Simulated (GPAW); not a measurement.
The system is TaS2.

```
Ta S
1.0
     3.35000    0.00000    0.00000
    -1.67500    2.90119    0.00000
     0.00000    0.00000    5.86000
Ta S
1 2
Direct
  0.00000 0.00000 0.00000
  0.66667 0.33333 0.75000
  0.33333 0.66667 0.25000
```

```yaml
Program: GPAW 26.7.0
Task: relaxation of cell and atoms
Functional: RPBE
Potentials_or_basis: the program's PAW data sets (release 1.2.1) made for this functional
Cutoff: 600 eV
Basis: pw
k_mesh: 9 × 9 × 5
Occupations: fermi-dirac, width 0.05 eV
Spin: no spin polarisation
```

At the start: pressure 12.5 GPa; volume 18.98 Å³/atom.

Question: Where does the relaxation end?

Answer: Over 15 steps the energy falls by 104.4 meV/atom and the volume is 25.52 Å³/atom (+34.4 %); space group P-3m1 (No. 164, to 0.05 Å).

Step by step:
```tsv
step	energy change (eV)	largest force (eV/Å)	pressure (GPa)	volume (Å³)
1	0.0000	1.4015	12.48	56.95
2	-0.1200	0.6641	7.29	58.17
3	-0.1806	0.1807	1.49	59.87
4	-0.1842	0.2509	0.91	60.19
5	-0.1977	0.3932	-0.64	61.51
6	-0.2158	0.4239	-1.77	63.41
7	-0.2397	0.2695	-2.12	66.26
8	-0.2533	0.0128	-1.40	68.28
9	-0.2599	0.1369	-0.67	68.88
10	-0.2708	0.2962	0.44	69.31
11	-0.2853	0.3554	1.39	69.72
12	-0.2997	0.2328	1.51	70.70
13	-0.3077	0.0711	0.84	72.51
14	-0.3120	0.0060	0.19	74.86
15	-0.3133	0.0012	0.01	76.56
```

Final structure:
```yaml
crystal:
  lattice:
    - [3.41040, 0.00000, 0.00000]
    - [-1.70520, 2.95349, 0.00000]
    - [0.00000, 0.00000, 7.60073]
  atoms:
    - { symbol: Ta, position: [0.00000, 0.00000, 0.00000] }
    - { symbol: S, position: [0.66667, 0.33333, 0.79778] }
    - { symbol: S, position: [0.33333, 0.66667, 0.20222] }
```

Caveat: the real-space grid changes only in steps as the cell moves; the volume moved by over 15 % at a fixed basis, so the end points are rough; this functional lacks dispersion, which binds the layers, so the pressure and a relaxed spacing across them are unreliable, and here the layers came unbound; the volume moved by +34 % from the deposited cell, more than functionals usually miss.

The RPBE cell relaxation behind this (3 atoms in its input) took 11 min of wall time on one thread of Arm Neoverse V1. The host was shared with other jobs, which can slow a run.
